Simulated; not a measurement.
# InN: how the settings move a single-point run

Aim: see which settings change the result for InN, by how much, and at what cost.

Computed with an electronic-structure code (reference: DFT, LDA, PAW with the program's default frozen-core files, scalar-relativistic, unless a step's input says otherwise).

## Step 1: The starting structure

The structure is cubic, space group F-43m (No. 216). Conventional cell: a = 5.104 Å, b = 5.104 Å, c = 5.104 Å, α = 90.00°, β = 90.00°, γ = 90.00°. Around In (site symmetry -43m) lie 4 N at 2.21 Å. N (site symmetry -43m) has 4 In at 2.21 Å as nearest neighbours.

Structure file:

```xyz
2
Lattice="0.0000 2.5518 2.5518 2.5518 0.0000 2.5518 2.5518 2.5518 0.0000" Properties=species:S:1:pos:R:3 pbc="T T T"
In    0.0000    0.0000    0.0000
N     3.8277    3.8277    3.8277
```

## Step 2: Baseline

Contents of input.yaml:

```yaml
crystal:
  lattice:
    - [0.0, 2.5517806709, 2.5517806709]
    - [2.5517806709, 0.0, 2.5517806709]
    - [2.5517806709, 2.5517806709, 0.0]
  atoms:
    - { symbol: In, position: [0.0, 0.0, 0.0] }
    - { symbol: "N", position: [0.75, 0.75, 0.75] }
kpoints:
  mp_grid: { grid: [14, 14, 14] }
scf:
  occupations: { method: fermi_dirac, width: 0.05 }
hamiltonian:
  xc: lda
  pseudopotentials: { kind: paw }
output:
  forces: true
  stress: true
  eigenvalues: true
  efg: { contact_densities: true }
```

Command:

```sh
dft run input.yaml --threads 1 --pin off --max-ram 2048MiB --backend cpu --events-out ev --progress --plain --runs-dir out
```

From the output:

```text
[...]
Basis set: ecut = 420 eV, 645 PW (Γ)
[...]
k-points: 104 of 2744 (time reversal used)
[...]
SCF iter   1: F=—  HF=-5830.934815 eV  |F-HF|=—  |Δ(HF+E_count)|=         —  Δρ=1.66e-2  dr2=1.02e-1  ethr=1.77e-3  ⟨swp⟩=5.8  Hψ=7284  notcnv=0
preconditioner: auto → none  [insulator: Δε(μ)=0.402 eV  Ē_g=16.210 eV  σ=0.050 eV  W_gap=0.94  n_scr=14 (ndim 8)  ℏωp=27.3 eV  f_vac=0.008  D(μ)=0.02/eV (n_scr^D=0)  ε∞_Penn≈3.8]
SCF iter   2: F=—  HF=-5830.910890 eV  |F-HF|=—  |Δ(HF+E_count)|=   2.39e-2  Δρ=5.72e-3  dr2=1.43e-2  ethr=5.67e-4  ⟨swp⟩=2.0  Hψ=2586  notcnv=0
[...]
SCF iter   5: F=—  HF=-5830.907367 eV  |F-HF|=—  |Δ(HF+E_count)|=   2.08e-6  Δρ=1.78e-5  dr2=6.28e-8  ethr=4.51e-8  ⟨swp⟩=2.3  Hψ=1765  notcnv=0
SCF iter   6: F=-5830.907367 eV  HF=-5830.907367 eV  |F-HF|=4.71e-9  |Δ(HF+E_count)|=   5.79e-9  Δρ=4.51e-6  dr2=5.61e-9  ethr=3.49e-10  ⟨swp⟩=2.7  Hψ=4972  notcnv=0
[...]
SCF converged after 6 iterations
Free energy (F): -5830.907367 eV
[...]
E sigma→0 (E₀):  -5830.907270 eV
[...]
Fermi energy:    8.260020 eV
[...]
  P = ⅓ Tr σ = -11.3502 GPa (-113.502 kbar)
[...]
```

It took 7.4 s on 1 thread of Intel Xeon Platinum 8259CL at 2.50GHz (Skylake/Cascade Lake), shared host; peak memory 0.45 GiB.

## Step 3: Again, with xc revpbe, xc_grid 2

Edit input.yaml of step 2 so:

```diff
@@ -13,3 +13,3 @@
 hamiltonian:
-  xc: lda
+  xc: revpbe
   pseudopotentials: { kind: paw }
@@ -20 +20,3 @@
   efg: { contact_densities: true }
+basis:
+  xc_grid: 2
```

Command:

```sh
dft run input.yaml --threads 1 --pin off --max-ram 2048MiB --backend cpu --events-out ev --progress --plain --runs-dir out
```

Output:

```text
In: output.efg is read without spin–orbit coupling, which moves field gradients at and beside such atoms by some per cent and up to a factor of two; PAW files take it under magnetization.noncollinear and magnetization.spin_orbit
Engine: dft
Pseudopotentials: kind: paw
Pseudopotential: In, paw, valence charge 13, recommended cutoff 420 eV (normal)
Pseudopotential: N, paw, valence charge 5, recommended cutoff 420 eV (normal)
Functional definition: revPBE
  parameter kappa = 1.245
  parameter beta = 0.06672455060314922
  exchange = pbe_x(kappa = kappa, mu = beta*pi^2/3)
  correlation = pbe_c(beta = beta)
Crystal: 2 atoms, lattice volume = 33.232 Å³
Basis set: ecut = 420 eV, 645 PW (Γ), exchange–correlation on 50×50×50 points (8 copies of the dense FFT grid, shifted against one another)
Bands: 13, of which v1, the nominal top of the filled ones, is band 9 counted from 1 (8 counted from 0)
Symmetry: 24 space group operations
Space group: F-43m (ITA 216), of the structure as read, at distance tolerance 3.2e-5 Å
k-points: 104 of 2744 (time reversal used)
Non-local potential: In, projectors of the file, l = 0: 2, l = 1: 2, l = 2: 2, l = 3: 2
Non-local potential: N, projectors of the file, l = 0: 2, l = 1: 2, l = 2: 1
PAW form: soft (Blöchl's): semilocal exchange-correlation on the pseudo side does not see the compensation charge
PAW frozen core: In, regenerated for the run's functional, and the local potential with it (the file was generated under x = pbe(κ = 0.804, μ = 0.2195149727645171), c = pbe(β = 0.06672455060314922))
PAW frozen core: N, regenerated for the run's functional, and the local potential with it (the file was generated under x = pbe(κ = 0.804, μ = 0.2195149727645171), c = pbe(β = 0.06672455060314922))
PAW one-centre angular grid: In, 590 points (default); XC on 64 Gauss nodes
PAW one-centre angular grid: N, 110 points (default); XC on 64 Gauss nodes
Initial density: superposition of atomic densities (neutral atoms: chi_scale 0, normalization atom), corrected by the library's trained network
Initial wavefunctions: pseudopotential atomic-orbital guess
Functional: x = revpbe(κ = 1.245, μ = 0.2195149727645171), c = pbe(β = 0.06672455060314922)
SCF iter   1: F=—  HF=-5988.678581 eV  |F-HF|=—  |Δ(HF+E_count)|=         —  Δρ=2.62e-3  dr2=1.70e-3  ethr=1.77e-3  ⟨swp⟩=5.9  Hψ=7633  notcnv=0
preconditioner: auto → none  [insulator: Δε(μ)=0.496 eV  Ē_g=16.576 eV  σ=0.050 eV  W_gap=0.95  n_scr=14 (ndim 8)  ℏωp=27.3 eV  f_vac=0.008  D(μ)=0.01/eV (n_scr^D=0)  ε∞_Penn≈3.7]
SCF iter   2: F=—  HF=-5988.677587 eV  |F-HF|=—  |Δ(HF+E_count)|=   9.94e-4  Δρ=7.80e-4  dr2=9.27e-5  ethr=9.47e-6  ⟨swp⟩=2.1  Hψ=2876  notcnv=0
SCF iter   3: F=—  HF=-5988.677705 eV  |F-HF|=—  |Δ(HF+E_count)|=   1.18e-4  Δρ=3.13e-4  dr2=1.58e-5  ethr=5.15e-7  ⟨swp⟩=2.8  Hψ=2217  notcnv=0
SCF iter   4: F=—  HF=-5988.677755 eV  |F-HF|=—  |Δ(HF+E_count)|=   5.06e-5  Δρ=4.54e-5  dr2=6.06e-7  ethr=8.76e-8  ⟨swp⟩=2.6  Hψ=2265  notcnv=0
iter 5 did not close the SCF: its close was put off for the readings that it lacked (scf_convergence_deferred on its scf_iter line)
SCF iter   5: F=-5988.677757 eV  HF=-5988.677757 eV  |F-HF|=1.91e-8  |Δ(HF+E_count)|=   1.61e-6  Δρ=5.12e-6  dr2=7.79e-9  ethr=3.37e-9  ⟨swp⟩=2.4  Hψ=2264  notcnv=0
SCF iter   6: F=-5988.677757 eV  HF=-5988.677757 eV  |F-HF|=2.18e-10  |Δ(HF+E_count)|=   2.17e-8  Δρ=1.15e-6  dr2=3.22e-10  ethr=4.33e-11  ⟨swp⟩=2.0  Hψ=4467  notcnv=0
SCF 1 converged in 6 iterations: F = -5988.677757 eV  dr2 = 3.22e-10
SCF converged after 6 iterations
Free energy (F): -5988.677757 eV
Harris-Foulkes:  -5988.677757 eV  (|F-HF|=2.18e-10)
Internal energy: -5988.677564 eV  (E = F + TS)
E sigma→0 (E₀):  -5988.677660 eV
Entropy (-TS):   -0.000193 eV (-0.096 meV/atom)
Fermi energy:    8.751500 eV
--- Per-component energies (eV) ---
  E_band       = -17.096456
  E_kinetic    = 370.850531
  E_local      = -1309.594371  (includes V_loc(G=0)·N_el)
  E_nonlocal   = 414.034864
  E_hartree    = 503.441718
  E_xc         = -274.063141
  E_vxc        = -173.221623  (∫ρ·V_xc dr)
  E_paw        = -4291.503575  (= ΣΔE_a)
  E_vpaw       = -326.048946  (= ΣTr[D̂ρ^β])
  E_aug_tail   = 0.000113  (compensation charges beyond the density's cutoff)
  E_ewald      = -1401.878176
  E_core_change = 0.034472  (= ΣΔE_core)
  E_smearing   = -0.000193  (= −TS)
  E_closure    = 0.000000  (closes the sum)
  Σ components = -5988.677757   (vs F -5988.677757, Δ=0.00e0)
--- Forces (eV/Å), atoms counted from 1 ---
  atom   1  In    -0.00000000     0.00000000    -0.00000000
  atom   2  N      0.00000000    -0.00000000     0.00000000
  max |Σ_I F_I| component: 9.25e-17 eV/Å
--- Stress (GPa, compression-positive) ---
       -1.546547       0.000000       0.000000
        0.000000      -1.546547       0.000000
       -0.000000       0.000000      -1.546547
  P = ⅓ Tr σ = -1.5465 GPa (-15.465 kbar)
--- Band table (eV; the first three rows and the last of 104) ---
  k-point 0: bands = ["-5.5348", "-4.7576", "-4.7576", "-4.7576", "-4.4631", "-4.4631", "8.0410", "8.6076", "8.6076", "8.6076", "17.7327", "17.7327", "17.7327"]
  k-point 1: bands = ["-5.5630", "-4.7503", "-4.7503", "-4.6757", "-4.4637", "-4.4637", "7.4808", "8.5664", "8.5664", "9.1052", "17.3871", "17.7884", "17.7884"]
  k-point 2: bands = ["-5.6299", "-4.7310", "-4.7310", "-4.4638", "-4.4638", "-4.4497", "6.6442", "8.4525", "8.4525", "9.7532", "16.6612", "17.9146", "17.9146"]
  k-point 103: bands = ["-5.9353", "-4.6009", "-4.5910", "-4.4415", "-4.4258", "-2.2530", "4.0464", "5.9316", "6.0486", "13.6061", "14.6401", "16.7124", "17.5072"]
```

Wall time 6.2 s (1 thread of Intel Xeon Platinum 8259CL at 2.50GHz (Skylake/Cascade Lake), shared host); peak memory 0.45 GiB.

A change of functional puts the total energy on another scale; the pressure goes from -11.4 to -1.5 GPa. The numerical grids changed too.

## Step 4: All runs together

```csv
run,ending,energy change,pressure (GPa),gap (eV),force (eV/Å),cycles,time
reference,converged,-,-11.4,0.00,0.00,6,7.4 s
"1: xc revpbe, xc_grid 2",converged,not comparable,-1.5,0.00,0.00,6,6.2 s
```

Residual by cycle in the longest SCF loop of each run; runs are numbered as in the table. The quantity is the density residual dr2, in eV.

```csv
cycle,reference,run 1
1,0.102,0.0017
2,0.0143,9.3e-5
3,2.0e-4,1.6e-5
4,8.1e-6,6.1e-7
5,6.3e-8,7.8e-9
6,5.6e-9,3.2e-10
```

After a change of functional the difference of the totals has no physical meaning; the pressure goes from -11.4 to -1.5 GPa. The numerical grids changed too.
